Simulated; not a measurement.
Strain and the gap of AgI (F-43m)

A 2-atom cell of AgI started from a crystallographic database, relaxed with r2SCAN. Space group F-43m (No. 216), cubic; conventional cell a = 6.577 Å, 35.57 Å³ an atom. Ag has 4 I at 2.85 Å; I has 4 Ag at 2.85 Å.

The axes x, y and z are those of this cell:
```
CELL_PARAMETERS angstrom
0.00000 3.28863 3.28863
3.28863 0.00000 3.28863
3.28863 3.28863 0.00000
ATOMIC_POSITIONS crystal
Ag 0.00000 0.00000 0.00000
I 0.25000 0.25000 0.25000
```

Unstrained: The PBE gap is direct at Γ: 1.341 eV. With r2SCAN the gap is 1.823 eV and direct, at Γ. With HSE06 the gap is 2.506 eV and direct, at Γ. Meshes: PBE 6×6×6, r2SCAN 6×6×6, HSE06 4×4×4. Strains are changes of length per length. After each strain the atoms were relaxed again with r2SCAN in this cell and within any symmetry left, so distortions that break it or need a larger cell weren't tested; points keep the names that they have in the unstrained zone. Spin-unpolarised throughout; all numbers are computed.

Changes of the least gap in eV (an overlap counts as a negative gap):
```json
{"strain": "isotropic +3.73 % on every length", "volume change (%)": "+11.6", "space group": "F-43m", "PBE": "+0.013", "r2SCAN": "+0.014", "HSE06": "+0.022", "energy rise, r2SCAN (meV/atom)": "34.7"}
{"strain": "uniaxial +3.71 % along z", "volume change (%)": "+3.7", "space group": "I-4m2", "PBE": "-0.018", "r2SCAN": "-0.018", "HSE06": "-0.015", "energy rise, r2SCAN (meV/atom)": "4.8"}
{"strain": "uniaxial -3.03 % along y", "volume change (%)": "-3.0", "space group": "I-4m2", "PBE": "-0.034", "r2SCAN": "-0.034", "HSE06": "-0.041", "energy rise, r2SCAN (meV/atom)": "3.4"}
{"strain": "biaxial +3.0 % in x and y, z held", "volume change (%)": "+6.1", "space group": "I-4m2", "PBE": "-0.023", "r2SCAN": "-0.023", "HSE06": "-0.019", "energy rise, r2SCAN (meV/atom)": "11.1"}
```

Isotropic +3.73 % on every length. HSE06: the gap goes from 2.506 to 2.528 eV (+0.022 eV). Stress change with r2SCAN, compression positive: xx -2.39, yy -2.39, zz -2.39 GPa. For HSE06, dE_g/d ln V = 0.2 eV over this step.

Uniaxial +3.71 % along z, other directions held. HSE06: the gap goes from 2.506 to 2.491 eV (-0.015 eV); with r2SCAN the top three valence levels at Γ, degenerate before, become 2+1 from the top over 65 meV. Stress change with r2SCAN, compression positive: xx -0.89, yy -0.89, zz -1.14 GPa.

Uniaxial -3.03 % along y, other directions held. HSE06: the gap goes from 2.506 to 2.466 eV (-0.041 eV); with r2SCAN the top three valence levels at Γ, degenerate before, become 1+2 from the top over 51 meV. Stress change with r2SCAN, compression positive: xx +0.92, yy +1.03, zz +0.92 GPa.

Biaxial +3.0 % in x and y, z held. HSE06: the gap goes from 2.506 to 2.487 eV (-0.019 eV); with r2SCAN the top three valence levels at Γ, degenerate before, become 1+2 from the top over 44 meV. Stress change with r2SCAN, compression positive: xx -1.54, yy -1.54, zz -1.35 GPa.

Spin-orbit coupling is left out, which matters wherever the heavy atoms make up the band edges.

The meshes of the hybrids are coarse, so their gaps aren't converged to the digits shown.

The splittings at Γ are without spin-orbit coupling, which is tenths of an eV in such compounds, regroups them and changes the shifts of the gap.

Wall time of the runs with 2 atoms in the input: PBE single point (5 runs), 1 to 1.6 s each; r2SCAN single point (5 runs), 2.2 to 3.6 s each; HSE06 single point (5 runs), 16 to 19 s each. They ran on 4 threads of Arm Neoverse V2. Launch command: `dft run input.yaml --threads 4 --pin off --max-ram 4608MiB --backend cpu --events-out ev --progress --plain --runs-dir out`. Each time covers all that its run computed. The hosts were shared with other jobs. The program was a development build.
